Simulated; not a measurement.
# How far is PAW off for CsCl?

```yaml
crystal:
  lattice:
    - [0.00000, 3.51000, 3.51000]
    - [3.51000, 0.00000, 3.51000]
    - [3.51000, 3.51000, 0.00000]
  atoms:
    - { symbol: Cs, position: [0.00000, 0.00000, 0.00000] }
    - { symbol: Cl, position: [0.50000, 0.50000, 0.50000] }
```

Atom numbers follow the list: Cs1, Cl2.

The cell is COD entry 9008620, as deposited and not checked against the literature; nothing was relaxed.

All numbers are computed: DFT, PBE, PAW with the program's default frozen-core files, fully relativistic files with spin-orbit coupling; DFT, PBE, all-electron LAPW, Dirac equation with spin-orbit coupling.

For PAW: a Γ-centred 6×6×6 k mesh, Fermi–Dirac smearing of 0.02 eV, cutoff 420 eV, no spin polarisation. LAPW targets a basis error of 0.5 meV/atom. The runs share mesh, smearing and spin set-up. Plane-wave (PAW) pressures include the program's estimate of the Pulay term.

Stress and pressure are positive in compression.

Levels count from the top of the valence band.

```
                      quantity     PAW    LAPW
                pressure (GPa)    0.31    0.31
                 band gap (eV)   4.833   4.833
highest filled level at K (eV)  -0.099  -0.099
  lowest empty level at K (eV)   6.133   6.133
highest filled level at L (eV)  -0.393  -0.393
  lowest empty level at L (eV)   6.867   6.867
highest filled level at Γ (eV)  -0.039  -0.039
  lowest empty level at Γ (eV)   4.833   4.833
```

PAW's pressure differs from the LAPW value by about 0.01 GPa or less.

Of two timed runs behind this (inputs of 2 atoms), the shorter took 24 s of wall time and the longer 57 s, on one thread of Arm Neoverse V1. Launch command: `dft run input.yaml --threads 1 --pin off --max-ram 2048MiB --backend cpu --events-out ev --progress --plain --runs-dir out`. The hosts were shared, and the program was a development build.
